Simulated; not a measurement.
The system is TaW.

```
CELL_PARAMETERS angstrom
1.61413 -2.30703 0.00000
1.61413 2.30703 0.00000
0.00000 0.00000 4.52140
ATOMIC_POSITIONS crystal
W 0.50000 0.50000 0.50000
Ta 0.00000 0.00000 0.00000
```

The cell comes from a database or a generator and needn't be the stable form of this composition.

Base run:

| Quantity | Value |
| --- | --- |
| Program | unnamed code |
| Functional | PBEsol |
| Potentials or basis | all-electron LAPW, non-relativistic |
| Cutoff | 274 eV |
| Density cutoff | 1097 eV |
| Basis error allowed | 0.001 eV/atom |
| k mesh | 10 × 10 × 6 |
| Occupations | fermi-dirac, width 0.05 eV |
| Spin | no spin polarisation |

Its results: pressure 7.2 GPa.

Task: After a change of settings the same cell gave: pressure -4.9 GPa. Which change was it?
A. functional from PBEsol to LDA; potentials or basis from all-electron LAPW, non-relativistic to all-electron LAPW, scalar-relativistic
B. potentials or basis from all-electron LAPW, non-relativistic to all-electron LAPW, inner shells corrected to Dirac's equation
C. functional from PBEsol to r2SCAN; potentials or basis from all-electron LAPW, non-relativistic to all-electron LAPW, scalar-relativistic

Result: B.

Caveats: relativity is left out, which matters for the heavier elements (some runs).

Not every run made on this cell is shown here.

Wall time of the runs with 2 atoms in the input: LDA band structure, 81 s; r2SCAN band structure, 87 s; PBEsol band structure (5 runs), 82 s to 2.9 min each. They ran on one thread of Arm Neoverse V2 or Intel Xeon at 2.5 GHz (Skylake/Cascade Lake). This isn't a like-for-like benchmark. The hosts were shared, so the times are rough. The program was a development build.
